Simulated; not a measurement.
The calculation used DFT, r2SCAN, PAW with the program's default frozen-core files, scalar-relativistic.

Each compound is held at the geometry listed; prototypes and MP cells needn't be known phases (conventional cell, sites, settings):

TiPd: Pmma, a = 4.57 Å, b = 2.78 Å, c = 4.88 Å, α = 90.00°, β = 90.00°, γ = 90.00°; Ti 2e (0.250 0.000 0.702), Pd 2f (0.250 0.500 0.187); MP-relaxed cell mp-980094; 7×12×7 k mesh, smearing 0.05 eV, no spin
MnPd: Pm-3m, a = 3.11 Å, b = 3.11 Å, c = 3.11 Å, α = 90.00°, β = 90.00°, γ = 90.00°; Mn 1a (0.000 0.000 0.000), Pd 1b (0.500 0.500 0.500); MP-relaxed cell mp-1902; 11×11×11 k mesh, smearing 0.05 eV, cell moment 4.6 μB from parallel starts
SrPd: Cmcm, a = 4.25 Å, b = 11.34 Å, c = 4.52 Å, α = 90.00°, β = 90.00°, γ = 90.00°; Sr 4c (0.500 0.639 0.750), Pd 4c (0.500 0.929 0.750); MP-relaxed cell mp-999143; 9×9×8 k mesh, smearing 0.08 eV, no spin
BePd: Pm-3m, a = 2.81 Å, b = 2.81 Å, c = 2.81 Å, α = 90.00°, β = 90.00°, γ = 90.00°; Be 1a (0.000 0.000 0.000), Pd 1b (0.500 0.500 0.500); MP-relaxed cell mp-11274; 13×13×13 k mesh, smearing 0.03 eV, no spin

Semilocal functionals give too small gaps and can close them; gaps under 0.4 eV may also close off the mesh.

Problem. Order by the Bader charge on Pd, lowest value first.
A. BePd (Pm-3m)
B. SrPd (Cmcm)
C. TiPd (Pmma)
D. MnPd (Pm-3m)

Solution. A (-1.53 e), C (-1.31 e), B (-1.30 e), D (-0.85 e).

Run times: 4 timed runs behind this (inputs of 2 to 4 atoms) needed 17 s to 1.7 min of wall time each, on one thread (processor not recorded). The program was a development build.
